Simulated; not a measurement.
**Si2Mo (I4/mmm), comparing deformations**

Computed with an electronic-structure code, DFT PBEsol, scalar-relativistic, plane waves, PAW. Cutoff 420 eV, Γ-centred 20×20×20 k-points, Gaussian smearing of 0.15 eV. No spin polarisation. Energies are free energies at this smearing, counted from the undisturbed cell; pressure is positive in compression.

The starting cell (relaxed at this level):

```
Si Mo
1.0
    -1.59504    1.59504    3.91069
     1.59504   -1.59504    3.91069
     1.59504    1.59504   -3.91069
Si Mo
2 1
Direct
  0.33506 0.33506 0.00000
  0.66494 0.66494 0.00000
  0.00000 0.00000 0.00000
```

The cell is strained by ε times a Voigt pattern (xx, yy, zz, yz, xz, xy; engineering shear) with fractional coordinates fixed. τ = (1/V0) dE/dε comes from the stress tensor. Of each scan, only the three points used here are listed.

| pattern | ε | τ (GPa) |
| --- | --- | --- |
| (0, 0, 1, 0, 0, 0) | -0.0150 | -8.39 |
| (0, 0, 1, 0, 0, 0) | 0.0000 | 0.04 |
| (0, 0, 1, 0, 0, 0) | 0.0150 | 7.46 |
| (1, -1, 0, 0, 0, 0) | -0.0150 | -8.77 |
| (1, -1, 0, 0, 0, 0) | 0.0000 | 0.00 |
| (1, -1, 0, 0, 0, 0) | 0.0150 | 8.77 |

**Question.** Which constants do the scans give, and which deformation costs least for the same size of strain tensor?

**Answer.** The slope dτ/dε at zero (parabola through three points) is pᵀCp: (0, 0, 1, 0, 0, 0) gives C33 = 528 GPa; (1, -1, 0, 0, 0, 0) gives C11 + C22 − 2 C12 = 585 GPa. The size of the strain tensor, ε:ε, is ε² times 1.0, 2.0. Per unit of it the stiffnesses are 528, 292 GPa, so (1, -1, 0, 0, 0, 0) is the softest of these: at ε:ε = (1 %)² the quadratic term costs 1.21 meV/atom against 2.19 for the stiffest. These are clamped-ion values.

Forces appear on the atoms along this scan, and letting them relax would lower the energy and soften the response. In a metal these slopes depend on the k mesh and the smearing.

Cost: 16 runs of about 5.8 core-minutes in all, on Intel Xeon Platinum 8488C (Sapphire Rapids) (shared hosts).